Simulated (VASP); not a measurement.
# CuNi: band structure with TB-mBJ

The system is CuNi.

```xyz
2
Lattice="1.2872 -2.0612 0.0000 1.2872 2.0612 0.0000 0.0000 0.0000 4.1331" Properties=species:S:1:pos:R:3 pbc="T T T"
Cu    1.0423    0.1601    2.3012
Ni    0.2449   -0.1601    3.8985
```

The cell comes from a database or a generator and needn't be the stable form of this composition.

The cell isn't the ideal one: atom 1 moved 0.75 Å.

- Program: VASP 6.6.1
- Task: band structure
- Functional: TB-mBJ
- Potentials or basis: VASP PAW PBE potentials, release 64 (Cu, Ni)
- Cutoff: 520 eV
- k mesh: 9 × 9 × 5
- Occupations: fermi-dirac, width 0.05 eV
- Spin: collinear spin, ferromagnetic start
- Starting moments: [0.6, 1.0] μB
- Further INCAR settings: ALGO = Normal; EDIFF = 1e-06

```
Band gap along the path                               : none (metal or under the smearing width)
Net moment                                            : 0.00 μB per cell
Valence electrons inside the program's atomic spheres : Cu 10.39; Ni 9.74
```

Levels at the corners of the path, in eV from the Fermi level:
Spin up:
```tsv
point	band 8	band 9	band 10	band 11	band 12	band 13
Γ	-1.76	-1.19	-0.52	-0.47	0.48	4.49
X	-1.17	-0.89	-0.53	4.15	4.83	6.06
X	-1.17	-0.89	-0.53	4.15	4.83	6.06
S	-1.71	-0.54	-0.11	0.84	2.71	8.21
S	-1.71	-0.54	-0.11	0.84	2.71	8.21
R	-0.74	-0.56	-0.08	0.70	1.76	5.81
R	-0.74	-0.56	-0.08	0.70	1.76	5.81
A	-1.09	-0.84	-0.23	5.49	6.06	6.56
A	-1.09	-0.84	-0.23	5.49	6.06	6.56
Z	-1.82	-1.24	-1.01	-0.49	-0.30	11.13
Z	-1.82	-1.24	-1.01	-0.49	-0.30	11.13
Γ	-1.76	-1.19	-0.52	-0.47	0.48	4.49
Γ	-1.76	-1.19	-0.52	-0.47	0.48	4.49
Y	-1.02	-0.65	0.07	0.51	4.86	8.44
Y	-1.02	-0.65	0.07	0.51	4.86	8.44
X1	-1.17	-0.89	-0.53	4.15	4.83	6.06
X1	-1.17	-0.89	-0.53	4.15	4.83	6.06
A1	-1.09	-0.84	-0.23	5.49	6.06	6.56
A1	-1.09	-0.84	-0.23	5.49	6.06	6.56
T	-0.63	-0.31	0.14	2.03	4.34	5.88
T	-0.63	-0.31	0.14	2.03	4.34	5.88
Y	-1.02	-0.65	0.07	0.51	4.86	8.44
Z	-1.82	-1.24	-1.01	-0.49	-0.30	11.13
T	-0.63	-0.31	0.14	2.03	4.34	5.88
```
Spin down:
| point | band 7 | band 8 | band 9 | band 10 | band 11 | band 12 | band 13 | band 14 |
| --- | --- | --- | --- | --- | --- | --- | --- | --- |
| Γ | -2.16 | -1.76 | -1.19 | -0.52 | -0.47 | 0.48 | 4.49 | 21.43 |
| X | -1.90 | -1.17 | -0.89 | -0.53 | 4.15 | 4.83 | 6.06 | 11.45 |
| X | -1.90 | -1.17 | -0.89 | -0.53 | 4.15 | 4.83 | 6.06 | 11.45 |
| S | -2.08 | -1.71 | -0.54 | -0.11 | 0.84 | 2.71 | 8.21 | 10.03 |
| S | -2.08 | -1.71 | -0.54 | -0.11 | 0.84 | 2.71 | 8.21 | 10.03 |
| R | -1.36 | -0.74 | -0.56 | -0.08 | 0.70 | 1.76 | 5.81 | 6.85 |
| R | -1.36 | -0.74 | -0.56 | -0.08 | 0.70 | 1.76 | 5.81 | 6.85 |
| A | -1.75 | -1.09 | -0.84 | -0.23 | 5.49 | 6.06 | 6.56 | 7.60 |
| A | -1.75 | -1.09 | -0.84 | -0.23 | 5.49 | 6.06 | 6.56 | 7.60 |
| Z | -3.08 | -1.82 | -1.24 | -1.01 | -0.49 | -0.30 | 11.13 | 16.26 |
| Z | -3.08 | -1.82 | -1.24 | -1.01 | -0.49 | -0.30 | 11.13 | 16.26 |
| Γ | -2.16 | -1.76 | -1.19 | -0.52 | -0.47 | 0.48 | 4.49 | 21.43 |
| Γ | -2.16 | -1.76 | -1.19 | -0.52 | -0.47 | 0.48 | 4.49 | 21.43 |
| Y | -1.67 | -1.02 | -0.65 | 0.07 | 0.51 | 4.86 | 8.44 | 10.46 |
| Y | -1.67 | -1.02 | -0.65 | 0.07 | 0.51 | 4.86 | 8.44 | 10.46 |
| X1 | -1.90 | -1.17 | -0.89 | -0.53 | 4.15 | 4.83 | 6.06 | 11.45 |
| X1 | -1.90 | -1.17 | -0.89 | -0.53 | 4.15 | 4.83 | 6.06 | 11.45 |
| A1 | -1.75 | -1.09 | -0.84 | -0.23 | 5.49 | 6.06 | 6.56 | 7.60 |
| A1 | -1.75 | -1.09 | -0.84 | -0.23 | 5.49 | 6.06 | 6.56 | 7.60 |
| T | -1.88 | -0.63 | -0.31 | 0.14 | 2.03 | 4.34 | 5.88 | 7.45 |
| T | -1.88 | -0.63 | -0.31 | 0.14 | 2.03 | 4.34 | 5.88 | 7.45 |
| Y | -1.67 | -1.02 | -0.65 | 0.07 | 0.51 | 4.86 | 8.44 | 10.46 |
| Z | -3.08 | -1.82 | -1.24 | -1.01 | -0.49 | -0.30 | 11.13 | 16.26 |
| T | -1.88 | -0.63 | -0.31 | 0.14 | 2.03 | 4.34 | 5.88 | 7.45 |

Run time: 3.8 min on 1 thread of Intel(R) Xeon(R) 6975P-C (Granite Rapids), on a shared host, peak memory 0.31 GiB.
